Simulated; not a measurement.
# TaN: under pressure, part 2 of 2

The task, for TaN: compute its response and put it under pressure.

DFT PBE, scalar-relativistic, plane waves, PAW. The steps go on from the part before.

### Step 3. A further run, with the input changed

Contents of input.yaml:

```yaml
crystal:
  lattice:
    - [0.0, 2.19022319, 2.19022319]
    - [2.19022319, 0.0, 2.19022319]
    - [2.19022319, 2.19022319, 0.0]
  atoms:
    - { symbol: Ta, position: [0.5, 0.5, 0.5] }
    - { symbol: "N", position: [0.0, 0.0, 0.0] }
basis:
  ecutwfc: 420
kpoints:
  mp_grid: { grid: [16, 16, 16] }
hamiltonian:
  xc: pbe
scf:
  occupations: { method: fixed }
  max_iter: 75
output:
  forces: true
  eigenvalues: true
  stress: true
```

Command:

```sh
dft run input.yaml --threads 1 --pin off --max-ram 3072MiB --backend cpu --events-out ev --progress --plain --runs-dir out
```

Output:

```text
Warning: RAYON_NUM_THREADS=1 ignored (pool sized by the plan → 1); use --threads N
Engine: dft, x86_64-unknown-linux-gnu
Pseudopotentials: kind: paw
Pseudopotential: Ta, paw, valence charge 13, recommended cutoff 420 eV (normal), Ta.paw
Pseudopotential: N, paw, valence charge 5, recommended cutoff 420 eV (normal), N.paw
Functional definition: PBE
  parameter kappa = 0.804
  parameter beta = 0.06672455060314922
  exchange = pbe_x(kappa = kappa, mu = beta*pi^2/3)
  correlation = pbe_c(beta = beta)
Crystal: 2 atoms, lattice volume = 21.013 Å³
Basis set: ecut = 420 eV, 411 PW (Γ), exchange–correlation on 48×48×48 points (8 copies of the dense FFT grid, shifted against one another)
Bands: 13, of which v1, the nominal top of the filled ones, is band 9 counted from 1 (8 counted from 0)
Symmetry: 48 space group operations
Space group: Fm-3m (ITA 225), of the structure as read, at distance tolerance 2.8e-5 Å
k-points: 145 of 4096
Non-local potential: Ta, projectors of the file, l = 0: 3, l = 1: 2, l = 2: 2, l = 3: 1
Non-local potential: N, projectors of the file, l = 0: 2, l = 1: 2, l = 2: 1
PAW form: soft (Blöchl's): semilocal exchange-correlation on the pseudo side does not see the compensation charge
PAW one-centre angular grid: Ta, 590 points (default); XC on 64 Gauss nodes
PAW one-centre angular grid: N, 110 points (default); XC on 64 Gauss nodes
Initial density: superposition of atomic densities (neutral atoms: chi_scale 0, normalization atom), corrected by the library's trained network
Initial wavefunctions: pseudopotential atomic-orbital guess
Functional: x = pbe(κ = 0.804, μ = 0.2195149727645171), c = pbe(β = 0.06672455060314922)
SCF iter   1: F=—  HF=-10317.514919 eV  |F-HF|=—  |Δ(HF+E_count)|=         —  Δρ=2.83e-3  dr2=8.82e-4  ethr=1.77e-3  ⟨swp⟩=4.0  Hψ=8895  notcnv=0  defer=235
preconditioner: auto → none  [insulator: Δε(μ)=0.000 eV  Ē_g=10.304 eV  n_scr=8 (ndim 8)  ℏωp=25.6 eV  f_vac=0.000  ε∞_Penn≈7.2]
SCF iter   2: F=—  HF=-10317.514940 eV  |F-HF|=—  |Δ(HF+E_count)|=   2.06e-5  Δρ=1.85e-3  dr2=4.06e-4  ethr=4.90e-6  ⟨swp⟩=2.3  Hψ=3950  notcnv=0  defer=264
SCF iter   3: F=—  HF=-10317.515236 eV  |F-HF|=—  |Δ(HF+E_count)|=   2.97e-4  Δρ=1.62e-3  dr2=6.33e-4  ethr=2.26e-6  ⟨swp⟩=2.0  Hψ=2895  notcnv=0  defer=280
SCF iter   4: F=—  HF=-10317.515101 eV  |F-HF|=—  |Δ(HF+E_count)|=   1.36e-4  Δρ=4.05e-4  dr2=3.55e-5  ethr=2.26e-6  ⟨swp⟩=2.1  Hψ=2523  notcnv=0  defer=199
SCF iter   5: F=—  HF=-10317.515090 eV  |F-HF|=—  |Δ(HF+E_count)|=   1.09e-5  Δρ=1.25e-4  dr2=3.10e-6  ethr=1.97e-7  ⟨swp⟩=2.1  Hψ=2199  notcnv=0
SCF iter   6: F=—  HF=-10317.515094 eV  |F-HF|=—  |Δ(HF+E_count)|=   4.23e-6  Δρ=4.13e-4  dr2=4.08e-5  ethr=1.72e-8  ⟨swp⟩=2.0  Hψ=2466  notcnv=0
SCF iter   7: F=—  HF=-10317.515090 eV  |F-HF|=—  |Δ(HF+E_count)|=   4.18e-6  Δρ=3.12e-4  dr2=2.31e-5  ethr=1.72e-8  ⟨swp⟩=2.2  Hψ=2465  notcnv=0
SCF iter   8: F=—  HF=-10317.515095 eV  |F-HF|=—  |Δ(HF+E_count)|=   5.38e-6  Δρ=3.28e-4  dr2=2.61e-5  ethr=1.72e-8  ⟨swp⟩=2.9  Hψ=3250  notcnv=0
SCF iter   9: F=—  HF=-10317.515092 eV  |F-HF|=—  |Δ(HF+E_count)|=   2.95e-6  Δρ=2.36e-4  dr2=1.35e-5  ethr=1.72e-8  ⟨swp⟩=2.2  Hψ=2370  notcnv=0
SCF iter  10: F=—  HF=-10317.515090 eV  |F-HF|=—  |Δ(HF+E_count)|=   2.02e-6  Δρ=1.41e-4  dr2=4.80e-6  ethr=1.72e-8  ⟨swp⟩=2.2  Hψ=2392  notcnv=0
[... 55 lines left out ...]
SCF iter  66: F=—  HF=-10317.515091 eV  |F-HF|=—  |Δ(HF+E_count)|=   1.23e-6  Δρ=3.41e-4  dr2=2.79e-5  ethr=1.34e-8  ⟨swp⟩=1.2  Hψ=1911  notcnv=0  recentre
SCF iter  67: F=—  HF=-10317.515091 eV  |F-HF|=—  |Δ(HF+E_count)|=   3.59e-7  Δρ=3.31e-4  dr2=2.63e-5  ethr=1.34e-8  ⟨swp⟩=1.0  Hψ=1885  notcnv=0
SCF iter  68: F=—  HF=-10317.515092 eV  |F-HF|=—  |Δ(HF+E_count)|=   1.55e-6  Δρ=2.35e-4  dr2=1.32e-5  ethr=1.34e-8  ⟨swp⟩=2.1  Hψ=2598  notcnv=0
SCF iter  69: F=—  HF=-10317.515090 eV  |F-HF|=—  |Δ(HF+E_count)|=   1.77e-6  Δρ=1.53e-4  dr2=5.62e-6  ethr=1.34e-8  ⟨swp⟩=2.2  Hψ=2352  notcnv=0
SCF iter  70: F=—  HF=-10317.515090 eV  |F-HF|=—  |Δ(HF+E_count)|=   1.95e-7  Δρ=3.19e-4  dr2=2.45e-5  ethr=1.34e-8  ⟨swp⟩=2.1  Hψ=2195  notcnv=0  recentre
SCF iter  71: F=—  HF=-10317.515090 eV  |F-HF|=—  |Δ(HF+E_count)|=   3.89e-7  Δρ=3.08e-4  dr2=2.28e-5  ethr=1.34e-8  ⟨swp⟩=1.0  Hψ=1885  notcnv=0
SCF iter  72: F=—  HF=-10317.515091 eV  |F-HF|=—  |Δ(HF+E_count)|=   7.92e-7  Δρ=1.64e-4  dr2=6.47e-6  ethr=1.34e-8  ⟨swp⟩=2.0  Hψ=2171  notcnv=0
SCF iter  73: F=—  HF=-10317.515090 eV  |F-HF|=—  |Δ(HF+E_count)|=   8.94e-7  Δρ=1.06e-4  dr2=2.69e-6  ethr=1.34e-8  ⟨swp⟩=3.0  Hψ=6624  notcnv=0
SCF iter  74: F=—  HF=-10317.515091 eV  |F-HF|=—  |Δ(HF+E_count)|=   1.29e-6  Δρ=3.41e-4  dr2=2.80e-5  ethr=1.34e-8  ⟨swp⟩=1.0  Hψ=4443  notcnv=0  recentre
SCF iter  75: F=—  HF=-10317.515091 eV  |F-HF|=—  |Δ(HF+E_count)|=   6.51e-8  Δρ=3.40e-4  dr2=2.77e-5  ethr=1.34e-8  ⟨swp⟩=1.0  Hψ=4350  notcnv=0
Error: did not converge after 75 iterations: dr2 = 2.77e-5 (threshold 1.00e-7), under the density mixer `msr1`, which `scf.mixing.algorithm: auto` chose by the deck's other keys (type `scf.mixing.algorithm: msr1` to keep it); at k-index 144, counted from 0 in this SCF's own list of k-points, the highest band that the last eigensolve's fill by count filled, 21.795541 eV, and the lowest that it left empty, 21.795541 eV, lay 6.697e-12 eV apart, the closest at any k-point: where those lie closer than the levels still move from one iteration to the next, and no symmetry of the run holds them equal, such a fill need not settle, and opposed starting moments at zero total moment, or else a narrow smearing, may settle it (`scf.occupations.method`, Limitations, in the input reference); raise `scf.max_iter`, which need not help a stalled SCF, or adjust the mixing (`scf.mixing`) or, under a smearing, its width (`scf.occupations.width`, in either direction: another width is another result); this SCF holds its density and magnetisation to the symmetry operations that it keeps, and cannot end on a state that breaks one of them: if the state sought breaks one, re-run with `crystal.symmetry.detect: false`, without `crystal.symmetry.time_reversal: true`, on a non-collinear deck whose state breaks time reversal, with `crystal.symmetry.time_reversal: false` beside it (there exact exchange or a DFT+U term alone can polarise the run; a magnetic state wants starting moments), where the deck allows it (that run may end on another state, and need not converge either); this run sums exchange and correlation on more points than the dense box has (`basis.xc_grid`), where a deck that converges on the dense box may not converge: try another level (where the key is left out runs that use forces, runs that use the stress, dielectric runs by a finite field, finite-displacement phonons, runs of phonons.displacement_patterns under a GGA or a meta-GGA, phonons by method: dfpt, dielectric runs by the response, runs on support functions, runs on PAW files under a meta-GGA or a hybrid on one, runs at kind: all_electron or under a hybrid on a GGA, runs under a text's formulas of a gradient, and runs on PAW files that evaluate rPW86 or Becke's exchange or LYP's correlation can take a finer level, which can go by the root key accuracy; a number is taken as typed), or, where it is served, `1`, the dense box, on which forces and the stress change with where the atoms sit on the grid; a lower level also moves a field's Born charges, by the response (dielectric, § Limitations, in the input reference) or by a finite field; under a meta-GGA, try another mixer (`scf.mixing.algorithm: anderson` or `broyden`); mind that the stability of the state on which such a run converges can go unchecked at the default of `scf.lower_state_search`; see `basis.xc_grid`, Limitations — the other mixer that `auto` picks from is left to try (`scf.mixing.algorithm: broyden`); it can need more iterations, either can converge an SCF that the other leaves open, and the two can end on different states; the input reference at `scf.mixing.algorithm` says more, and from which start to try it
```

Wall time 39 s (1 thread of Intel Xeon at 2.50GHz (Skylake/Cascade Lake), shared host); peak memory 0.3 GiB.

Residual by cycle in both runs. The quantity is the density residual dr2, in eV.

| cycle | this run | step 2 |
| --- | --- | --- |
| 1 | 8.8e-4 | 6.2e-7 |
| 8 | 2.6e-5 | 7.5e-18 |
| 14 | 5.8e-6 | - |
| 21 | 1.4e-5 | - |
| 28 | 2.8e-5 | - |
| 35 | 4.4e-6 | - |
| 41 | 5.3e-6 | - |
| 48 | 1.1e-5 | - |
| 55 | 2.5e-5 | - |
| 62 | 1.3e-5 | - |
| 68 | 1.3e-5 | - |
| 75 | 2.8e-5 | - |

### Step 4. Why it ended so

No self-consistency after 75 cycles. The density residual dr2 goes down and up again; it began at 8.8e-4, its best value was 2.4e-6 and its last 2.8e-5 eV (threshold 1.0e-7). Nothing that it prints is a result.

The suspect setting: scf.occupations.method is fixed; scf.occupations.width is missing. Integer fillings are wrong where bands cross the Fermi level, and an odd count or a moment must be fixed by hand.

Fix: set scf.occupations.method to fermi_dirac and scf.occupations.width to 0.15.

### Step 5. Phonons at Γ at 9 GPa

Contents of input.yaml:

```yaml
crystal:
  lattice:
    - [0.0, 2.19022319, 2.19022319]
    - [2.19022319, 0.0, 2.19022319]
    - [2.19022319, 2.19022319, 0.0]
  atoms:
    - { symbol: Ta, position: [0.5, 0.5, 0.5] }
    - { symbol: "N", position: [0.0, 0.0, 0.0] }
basis:
  ecutwfc: 420
kpoints:
  mp_grid: { grid: [16, 16, 16] }
hamiltonian:
  xc: pbe
scf:
  occupations: { method: fermi_dirac, width: 0.15 }
output:
  eigenvalues: true
phonons:
  method: dfpt
  eigenvectors: true
```

Command:

```sh
dft run input.yaml --threads 1 --pin off --max-ram 3072MiB --backend cpu --events-out ev --progress --plain --runs-dir out
```

Output (excerpt; [...] marks lines left out):

```text
Warning: RAYON_NUM_THREADS=1 ignored (pool sized by the plan → 1); use --threads N
[...]
Pseudopotentials: kind: paw
Pseudopotential: Ta, paw, valence charge 13, recommended cutoff 420 eV (normal), Ta.paw
Pseudopotential: N, paw, valence charge 5, recommended cutoff 420 eV (normal), N.paw
Functional definition: PBE
[...]
Crystal: 2 atoms, lattice volume = 21.013 Å³
Basis set: ecut = 420 eV, 411 PW (Γ), exchange–correlation on 48×48×48 points (8 copies of the dense FFT grid, shifted against one another)
Bands: 13, of which v1, the nominal top of the filled ones, is band 9 counted from 1 (8 counted from 0)
Symmetry: 48 space group operations
k-points: 349 of 4096 (irreducible under 8 space group operations, time reversal used)
[...]
SCF iter   1: F=—  HF=-10317.933589 eV  |F-HF|=—  |Δ(HF+E_count)|=         —  Δρ=2.06e-3  dr2=7.13e-4  ethr=1.77e-3  ⟨swp⟩=5.2  Hψ=52839  notcnv=0  defer=101
[...]
Free energy (F): -10317.933206 eV
[...]
E sigma→0 (E₀):  -10317.902733 eV
Entropy (-TS):   -0.060947 eV (-30.473 meV/atom)
Fermi energy:    21.982802 eV
[...]
--- Band table (eV; the first three rows and the last of 349) ---
  k-point 0: bands = ["-47.4554", "-13.7021", "-13.7021", "-13.7021", "3.0410", "18.1214", "18.1214", "18.1214", "19.8575", "19.8575", "19.8575", "22.0733", "22.0733", "23.5875", "31.1593", "46.2810", "46.2810"]
[...]
--- Phonons (Γ-DFPT): 2 representative perturbations + reference, on 349 of 4096 k-points (Σ response iterations 6) ---
  k mesh reduced under 8 symmetry operations, with k and −k counted as one. Each operation leaves every solved perturbation unchanged. A smaller set is not used because it would not reduce the number of displacements times k-points to solve
  ASR residual: 1.093e-3 → 0.000e0 eV/Å²; symmetrization residual: 9.886e-7 eV/Å²
  ASR residual per site (eV/Å²): 1.09e-3 1.40e-4
  Γ frequencies (cm⁻¹): 0.00 0.00 0.00 415.51 415.51 415.51
  non-analytic LO–TO correction: not included (Born effective charges unavailable; polar crystals: no LO–TO splitting at Γ)
```

It took 87 s on 1 thread of Intel Xeon at 2.50GHz (Skylake/Cascade Lake), shared host; peak memory 0.61 GiB.

Optical levels at the zone centre, without the three acoustic modes (i: imaginary):

| cm⁻¹ | THz | modes |
| --- | --- | --- |
| 416 | 12.46 | 3 |

### Step 6. The pressures side by side

– marks what wasn't computed in this session; modes, where two pressures or more have them, stand by rank, without the LO field. With fixed occupations a gap that closes under pressure can go unseen.

|  | 0 GPa | 9 GPa |
| --- | --- | --- |
| volume (Å³/atom) | 10.78 | 10.51 |
| gap on the mesh (eV) | 0.00 | 0.00 |

### Step 7. Summary of results

What follows sums up all 2 parts.

```
                                                                  quantity                         value
                                               optical modes at Γ at 9 GPa                      416 cm⁻¹
                                                           volume at 9 GPa         0.974 of that at rest
step 3, run with occupations.method fixed, width left out (against step 2)  not converged, 75 SCF cycles
```

In words: At 9 GPa the volume is 2.6 % smaller. Other phases may be more stable at such pressures. The runs treat Ta without spin-orbit coupling. For a metal these values are sensitive to the k mesh.
